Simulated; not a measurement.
# KCrO2: the cost of one run

Computed with an electronic-structure code (DFT, PAW plane waves, pbe+U, unless a step's input says otherwise).

### 1 Starting point

Symmetry: R-3m, No. 166, trigonal system. Conventional cell: a = 3.044 Å, b = 3.044 Å, c = 17.892 Å, α = 90.00°, β = 90.00°, γ = 120.00°. K (site symmetry -3m) has 6 O at 2.63 Å as nearest neighbours. Cr (site symmetry -3m) is surrounded by 6 O at 2.04 Å. Around O (site symmetry 3m) lie 3 Cr at 2.04 Å and 3 K at 2.63 Å.

As a file:

```cif
data_structure
_symmetry_space_group_name_H-M 'P 1'
_symmetry_Int_Tables_number 1
_cell_length_a 12.4353
_cell_length_b 6.2177
_cell_length_c 6.2177
_cell_angle_alpha 28.341
_cell_angle_beta 28.341
_cell_angle_gamma 28.341
_cell_volume 95.73
loop_
_atom_site_label
_atom_site_type_symbol
_atom_site_fract_x
_atom_site_fract_y
_atom_site_fract_z
_atom_site_occupancy
K1 K 0.00000 0.00000 0.00000 1
Cr1 Cr 0.25000 0.50000 0.50000 1
O1 O 0.11205 0.22410 0.22410 1
O2 O 0.38795 0.77590 0.77590 1
K2 K 0.50000 0.00000 0.00000 1
Cr2 Cr 0.75000 0.50000 0.50000 1
O3 O 0.61205 0.22410 0.22410 1
O4 O 0.88795 0.77590 0.77590 1
```

### 2 A run

File input.yaml:

```yaml
crystal:
  lattice:
    - [3.04425, 1.75759856, 11.92813333]
    - [-1.522125, 0.87879928, 5.96406667]
    - [0.0, -1.75759856, 5.96406667]
  atoms:
    - { symbol: K, position: [0.0, 0.0, 0.0] }
    - { symbol: Cr, position: [0.25, 0.5, 0.5], spin: 3.0 }
    - { symbol: O, position: [0.11205, 0.2241, 0.2241] }
    - { symbol: O, position: [0.38795, 0.7759, 0.7759] }
    - { symbol: K, position: [0.5, 0.0, 0.0] }
    - { symbol: Cr, position: [0.75, 0.5, 0.5], spin: 3.0 }
    - { symbol: O, position: [0.61205, 0.2241, 0.2241] }
    - { symbol: O, position: [0.88795, 0.7759, 0.7759] }
  symmetry: { tolerance: 0.0003 }
hamiltonian:
  xc: pbe
  pseudopotentials: { kind: paw, paw: { folder: soft_1 } }
  hubbard: { sites: [{ species: Cr, l: d, u_eff: 3.5 }] }
basis:
  ecutwfc: 420
magnetization:
  spin_polarized: true
scf:
  occupations: { method: fermi_dirac, width: 0.05 }
kpoints:
  mp_grid: { grid: [4, 8, 8], shift: [0, 0, 0] }
output:
  forces: true
  stress: true
  eigenvalues: true
```

Launch:

```
dft run input.yaml --threads 2 --pin off --max-ram 5632MiB --backend cpu --events-out ev --progress --plain --runs-dir out
```

Q: Estimate wall time and peak memory on 2 threads of Intel Xeon Platinum 8488C (Sapphire Rapids), shared host.

About 39 s, with a peak of 0.96 GiB.
